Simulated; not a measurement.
# PdPt (R-3m): equation of state

Aim: energy against volume of PdPt in PBE, for its equilibrium volume and stiffness.

All numbers are computed with an electronic-structure code; they aren't measurements. Logs are shortened: lines on timing, memory, paths and dates and some standing lists are left out, and cuts for length are marked.

**1. The crystal as given**

Symmetry: R-3m, No. 166, trigonal system. Conventional cell: a = 2.767 Å, b = 2.767 Å, c = 13.681 Å, α = 90.00°, β = 90.00°, γ = 120.00°. Pt (site symmetry -3m) is surrounded by 6 Pt at 2.77 Å and 6 Pd at 2.78 Å. Pd (site symmetry -3m) has 6 Pd at 2.77 Å and 6 Pt at 2.78 Å as nearest neighbours.

The cell comes from a database or a generator and needn't be the stable form of this composition.

**2. Equation of state, PBE**

Potentials or basis: all-electron LAPW, scalar-relativistic.

This step only gathers the single runs of the series.

Results:

```
Equilibrium volume                        : 15.41 Å³/atom
Bulk modulus at fixed shape and positions : 208 GPa
Pressure derivative of the bulk modulus   : 5.6
```

Energy against volume, from the lowest point:
| volume (Å³/atom) | energy (meV/atom) |
| --- | --- |
| 14.210 | 73.17 |
| 14.512 | 39.18 |
| 14.814 | 16.54 |
| 15.117 | 3.89 |
| 15.419 | 0.00 |
| 15.721 | 3.80 |
| 16.024 | 14.39 |

Caveat: the cell was scaled at fixed shape and fractional positions, which overstates the stiffness of a crystal with free parameters, most of all of layers and chains. Spin-orbit coupling is left out, which matters for the levels of Pt.

Cost: the PBE equation of state behind this (2 atoms in its input) took 18 min on one thread of Arm Neoverse N1. The host was shared, so the time is rough. The program was a development build.
